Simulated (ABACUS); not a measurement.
# LiBr (Fm-3m) in ABACUS: single point with BLYP

Aim: the single point of LiBr with BLYP.

All numbers are computed with ABACUS 3.10.1; they aren't measurements. Logs are shortened: lines on timing, memory, paths and dates and some standing lists are left out, and cuts for length are marked.

## (1) Starting point

Symmetry: Fm-3m, No. 225, cubic system. The conventional cell has a = 5.501 Å, b = 5.501 Å, c = 5.501 Å, α = 90.00°, β = 90.00°, γ = 90.00°. Br (site symmetry m-3m) has 6 Li at 2.75 Å as nearest neighbours. Around Li (site symmetry m-3m) lie 6 Br at 2.75 Å.

## (2) Single point, BLYP

Input file run_abacus.py:

```python
"""ABACUS run from a structure file: ASE reads it, the script writes STRU, KPT and INPUT."""
import re
import subprocess
from ase.io import read
from ase.units import Bohr

atoms = read("LiBr.xyz")
atoms = atoms[(-atoms.numbers).argsort(kind="stable")]  # ABACUS lists atoms element by element
pseudo = {'Br': 'br_pbe_v1.4.uspp.F.UPF', 'Li': 'li_pbe_v1.4.uspp.F.UPF'}
orbital = {}
magmoms = None
kmesh = [6, 6, 6]
params = {
    'suffix': 'LiBr',
    'calculation': 'scf',
    'basis_type': 'pw',
    'pseudo_dir': './',
    'symmetry': 1,
    'dft_functional': 'GGA_X_B88+GGA_C_LYP',
    'ecutwfc': 40,
    'pseudo_rcut': 10,
    'nspin': 1,
    'nbands': 15,
    'ks_solver': 'dav',
    'smearing_method': 'fd',
    'smearing_sigma': 0.00367493,
    'scf_thr': 1e-08,
    'scf_nmax': 100,
    'mixing_type': 'broyden',
    'mixing_beta': 0.7,
    'cal_force': 1,
    'cal_stress': 1,
    'ecutrho': 320,
    'out_chg': 1,
    'kpar': 4,
}

symbols = atoms.get_chemical_symbols()
elements = list(dict.fromkeys(symbols))
lines = ["ATOMIC_SPECIES"] + [f"{e} {atoms.get_masses()[symbols.index(e)]:.4f} {pseudo[e]}" for e in elements]
if orbital:
    lines += ["", "NUMERICAL_ORBITAL"] + [orbital[e] for e in elements]
lines += ["", "LATTICE_CONSTANT", f"{1 / Bohr:.10f}", "", "LATTICE_VECTORS"]
lines += [" ".join(f"{x:.10f}" for x in v) for v in atoms.cell]
lines += ["", "ATOMIC_POSITIONS", "Direct"]
for e in elements:
    lines += ["", e, "0.0", str(symbols.count(e))]
    for i, p in enumerate(atoms.get_scaled_positions(wrap=False)):
        if symbols[i] == e:
            mag = "" if magmoms is None else " mag " + " ".join(str(x) for x in (magmoms[i] if isinstance(magmoms[i], list) else [magmoms[i]]))
            lines.append(" ".join(f"{x:.10f}" for x in p) + " 1 1 1" + mag)
open("STRU", "w").write("\n".join(lines) + "\n")
open("KPT", "w").write("K_POINTS\n0\nGamma\n%d %d %d 0 0 0\n" % tuple(kmesh))
open("INPUT", "w").write("INPUT_PARAMETERS\n" + "".join(f"{k:<20s}{v}\n" for k, v in params.items()))

done = subprocess.run(['mpirun', '-np', '4', 'abacus'])
if done.returncode:
    raise SystemExit(done.returncode)
log = open("OUT.LiBr/running_scf.log").read()
print("final energy (eV):", re.findall(r"FINAL_ETOT_IS (\S+)", log))
```

Input file LiBr.xyz:

```xyz
2
Lattice="0.0000000000 2.7506500000 2.7506500000 2.7506500000 0.0000000000 2.7506500000 2.7506500000 2.7506500000 0.0000000000" Properties=species:S:1:pos:R:3 pbc="T T T"
Br     2.7506500000      2.7506500000      2.7506500000
Li     0.0000000000      0.0000000000      0.0000000000
```

Potentials or basis: GBRV ultrasoft 1.5 PBE, plane waves.

Command:

```console
$ OMP_NUM_THREADS=1 python run_abacus.py > log
```

running log:

```text
ABACUS v3.10.1

               Atomic-orbital Based Ab-initio Computation at UStc

 ------------------------------------------------------------------------------------

 READING GENERAL INFORMATION
                           global_out_dir = OUT.LiBr/
                           global_in_card = INPUT
                               pseudo_dir = ./
[... 8 lines left out ...]

 READING ATOM TYPE 1
                               atom label = Br
                      L=0, number of zeta = 1
                      L=1, number of zeta = 1
                      L=2, number of zeta = 1
             number of atom for this type = 1

 READING ATOM TYPE 2
                               atom label = Li
                      L=0, number of zeta = 1
                      L=1, number of zeta = 1
                      L=2, number of zeta = 1
             number of atom for this type = 1

                        TOTAL ATOM NUMBER = 2
DIRECT COORDINATES
    atom                   x                   y                   z     mag                  vx                  vy                  vz
taud_Br1            0.5000000000        0.5000000000        0.5000000000  0.0000        0.0000000000        0.0000000000        0.0000000000
taud_Li1            0.0000000000        0.0000000000        0.0000000000  0.0000        0.0000000000        0.0000000000        0.0000000000

                          Volume (Bohr^3) = 280.888
                             Volume (A^3) = 41.6232

 Lattice vectors: (Cartesian coordinate: in unit of a_0)
                   +0            +2.75065            +2.75065
             +2.75065                  +0            +2.75065
             +2.75065            +2.75065                  +0
 Reciprocal vectors: (Cartesian coordinate: in unit of 2 pi/a_0)
            -0.181775           +0.181775           +0.181775
            +0.181775           -0.181775           +0.181775
            +0.181775           +0.181775           -0.181775
 The esolver type has been set to : ksdft_pw

                PAO radial cut off (Bohr) = 10

 Read in pseudopotential file is br_pbe_v1.4.uspp.F.UPF
                     pseudopotential type = US
          exchange-correlation functional = PBE
                 nonlocal core correction = 1
                        valence electrons = 7
                                     lmax = 2
                           number of zeta = 2
                     number of projectors = 6
                           L of projector = 0
                           L of projector = 0
                           L of projector = 1
                           L of projector = 1
                           L of projector = 2
                           L of projector = 2
 XC functional updated to : GGA_X_B88+GGA_C_LYP
[... 196 lines left out ...]
WARNING: norm of atomic wavefunction # 2 of atomic type Br is 0.999998, renormalized

 number of pseudo atomic orbitals for Li is 3
WARNING: norm of atomic wavefunction # 2 of atomic type Li is 0.999325, renormalized
WARNING: norm of atomic wavefunction # 3 of atomic type Li is 0.995522, renormalized

 -------------------------------------------
 SELF-CONSISTENT
 -------------------------------------------
                                 init_chg = atomic

 PW ALGORITHM --------------- ION=   1  ELEC=   1--------------------------------

 Notice: Threshold on eigenvalues was too large.
 hsover_error=0.1 > DRHO=0.0162509
 Origin diag ethr = 0.01
 New diag ethr = 0.000162509

 Density error is 0.0167179000346
                          Error Threshold = 0.00016250891195
----------------------------------------------------------
     Energy           Rydberg                 eV
----------------------------------------------------------
 E_KohnSham     -61.4856977443       -836.5558348287
 E_Harris       -61.7839055621       -840.6131603388
 E_Fermi        0.2803046526         3.8137404509
----------------------------------------------------------
[... 51 lines left out ...]
 Density error is 1.74555114175e-09
                          Error Threshold = 1.54702551599e-10
----------------------------------------------------------
     Energy           Rydberg                 eV
----------------------------------------------------------
 E_KohnSham     -61.4859773136       -836.5596385637
 E_KS(sigma->0) -61.4859773136       -836.5596385637
 E_Harris       -61.4858737704       -836.5582297862
 E_band         -7.3549438580        -100.0691449396
 E_one_elec     -8.6224784731        -117.3148381169
 E_Hartree      6.6968139675         91.1148284041
 E_xc           -29.5783706678       -402.4343786379
 E_Ewald        -29.9819421402       -407.9252502130
 E_entropy(-TS) 0.0000000000         0.0000000000
 E_descf        0.0000000000         0.0000000000
 E_exx          0.0000000000         0.0000000000
 E_Fermi        0.3721287852         5.0630718680
----------------------------------------------------------

 charge density convergence is achieved
 final etot is -836.55963856 eV
 EFERMI = 5.063071868 eV

 STATE ENERGY(eV) AND OCCUPATIONS    NSPIN == 1
 1/4 kpoint (Cartesian) = 0.0000 0.0000 0.0000 (1243 pws)
       1       -42.5121     0.00925926
       2       -11.1153     0.00925926
       3        2.32909     0.00925926
       4        2.32909     0.00925926
       5        2.32909     0.00925926
       6        7.43187    2.46293e-23
       7        12.9420    3.39460e-71
       8        12.9420    3.39460e-71
       9        12.9420    3.39460e-71
      10        14.6318    7.14189e-86
      11        14.6318    7.14189e-86
      12        14.6318    7.14189e-86
      13        15.5675        0.00000
      14        15.5675        0.00000
      15        16.7055        0.00000
[... 38 lines left out ...]
       3      -0.493706      0.0370370
       4        2.07266      0.0370370
       5        2.07266      0.0370370
       6        8.11687    1.10582e-28
       7        10.4882    2.79860e-49
       8        10.4882    2.79860e-49
       9        14.2162    1.16349e-81
      10        16.6981        0.00000
      11        18.1151        0.00000
      12        18.1151        0.00000
      13        18.9277        0.00000
      14        20.2325        0.00000
      15        20.2325        0.00000

------------------------------------------------------------------------------------------
 TOTAL-FORCE (eV/Angstrom)
------------------------------------------------------------------------------------------
                       Br1         0.0000000000         0.0000000000         0.0000000000
                       Li1         0.0000000000         0.0000000000         0.0000000000
------------------------------------------------------------------------------------------

----------------------------------------------------------------
 TOTAL-STRESS (KBAR)
----------------------------------------------------------------
        16.9791957538         0.0000000000        -0.0000000000
         0.0000000000        16.9791957538         0.0000000000
        -0.0000000000        -0.0000000000        16.9791957538
----------------------------------------------------------------
 TOTAL-PRESSURE: 16.979196 KBAR

 --------------------------------------------
 !FINAL_ETOT_IS -836.5596385637066987 eV
 --------------------------------------------
```

INPUT:

```text
INPUT_PARAMETERS
suffix              LiBr
calculation         scf
basis_type          pw
pseudo_dir          ./
symmetry            1
dft_functional      GGA_X_B88+GGA_C_LYP
ecutwfc             40
pseudo_rcut         10
nspin               1
nbands              15
ks_solver           dav
smearing_method     fd
smearing_sigma      0.00367493
scf_thr             1e-08
scf_nmax            100
mixing_type         broyden
mixing_beta         0.7
cal_force           1
cal_stress          1
ecutrho             320
out_chg             1
kpar                4
```

Run time: 8.4 s. Hardware: 4 MPI ranks of Intel Xeon Platinum 8488C (Sapphire Rapids), shared host; peak memory 0.68 GiB.

What came out:

```yaml
Free_energy: -836.5596 eV
Pressure: 1.7 GPa
Band_gap_on_the_k_mesh: 5.10 eV, direct
```

Caveat: the potentials were made for another functional, which shifts forces and pressure.
